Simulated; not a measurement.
# EuZn2Sb2

**What was measured.** “Properties of single crystalline AZn2Sb2 (A=Ca,Eu,Yb)”, 2012, arxiv:1202.4004 reports, for a bulk crystal of EuZn2Sb2 at 173 K: lattice constant a 4.4852 ± 0.0004 Å.

“Observation of paramagnetic spin-degeneracy lifting in EuZn2Sb2”, 2024, arxiv:2407.14481 reports, for a bulk crystal of EuZn2Sb2: lattice constant c 7.612 ± 0.001 Å.

Computed with an electronic-structure code (plane waves, PAW, 500 eV cutoff): r²SCAN, scalar-relativistic, collinear spin, 8×8×4 k-mesh, Gaussian smearing of 0.05 eV; PAW files: the program's generated set soft_2.

```cif
data_structure
_symmetry_space_group_name_H-M 'P-3m1'
_symmetry_Int_Tables_number 164
_cell_length_a 4.5078
_cell_length_b 4.5078
_cell_length_c 7.5003
_cell_angle_alpha 90.000
_cell_angle_beta 90.000
_cell_angle_gamma 120.000
_cell_volume 131.99
loop_
_atom_site_label
_atom_site_type_symbol
_atom_site_symmetry_multiplicity
_atom_site_Wyckoff_symbol
_atom_site_fract_x
_atom_site_fract_y
_atom_site_fract_z
_atom_site_occupancy
Eu1 Eu 1 a 0.00000 0.00000 0.00000 1
Sb1 Sb 2 d 0.66667 0.33333 0.73369 1
Zn1 Zn 2 d 0.66667 0.33333 0.36277 1
```

The chain of runs began from a structure of the Materials Project database, expanded in volume; all values here are this work's own. Such entries can be computed or ordered models and not known phases.

Magnetic state: ferromagnetic, site spin moments Eu 6.89 μB.

The cell above was scaled in volume, and shape and atoms were relaxed at each volume within its symmetry. Energies are counted from the cell above.

Cell and atoms are those of this level's equilibrium.

```
V (Å³/atom)  ΔE (meV/atom)  P (GPa)  largest moment (μB)
      25.34            6.9      2.2                 6.87
      25.87              ?        ?                    ?
      26.40            0.0      0.0                 6.89
      26.93            1.6     -1.0                 6.90
      27.45            6.2     -1.8                 6.91
      28.25           17.8     -2.9                 6.92
```

**Question.** Fill in the withheld row.

**Answer.** ΔE (meV/atom): 1.6, P (GPa): 1.0, largest moment (μB): 6.88.

**Question.** What do the points give for the equilibrium volume, the bulk modulus and its pressure derivative (third-order Birch–Murnaghan)?

**Answer.** V0 = 26.39 Å³/atom, B0 = 49 GPa, B0′ = 4.3.

B0·V0 = 49.3 GPa × 26.39 Å³ = 8.12 eV/atom sets the scale: near the minimum ΔE ≈ ½ B0 V0 x², with x = V/V0 − 1, and a pressure of 0.5 GPa squeezes the volume by about 1 %. At the ends of the curve: x = −4.0 % predicts 6.4 meV/atom and the run gives 6.9; x = +7.0 % predicts 20.1 meV/atom and the run gives 17.8. The curve is steeper than the parabola on the compressed side and flatter on the expanded side: the bulk modulus rises with pressure.

**Against experiment.** A measured lattice constant a of EuZn2Sb2 is 4.4852 Å (173 K; “Properties of single crystalline AZn2Sb2 (A=Ca,Eu,Yb)”, 2012, arxiv:1202.4004); the calculated 4.508 Å misses it by +0.5 %. 2 values of this kind are on record (4.4852 to 4.4873 Å); this one was drawn at random, those with a stated uncertainty first. A measured lattice constant c of EuZn2Sb2 is 7.612 Å (“Observation of paramagnetic spin-degeneracy lifting in EuZn2Sb2”, 2024, arxiv:2407.14481); the calculated 7.500 Å misses it by -1.5 %. 2 values of this kind are on record (7.593 to 7.612 Å); this one was drawn at random, those with a stated uncertainty first. The calculation is for a static lattice, without zero-point motion or thermal expansion.

Without a U the 4f levels of Eu lie too near the Fermi level, so their share of the states there, and what hangs on it, is overstated. Spin–orbit coupling, which matters for such heavy elements, is left out. The run wasn't fully tested for a lower electronic state. Site moments are of spin, integrated over atomic spheres. Only parallel moments were tried, so the real magnetic order may be another. The run is a metal.

Timing: 6 of the runs behind this (inputs of 5 atoms) took 72 to 83 s of wall time each (median 76 s), on 4 threads of Arm Neoverse V2. Launch command: `dft run input.yaml --threads 4 --pin off --max-ram 7168MiB --backend cpu --events-out ev --progress --plain --runs-dir out`. The hosts were shared, so the times are rough. The program was a development build.
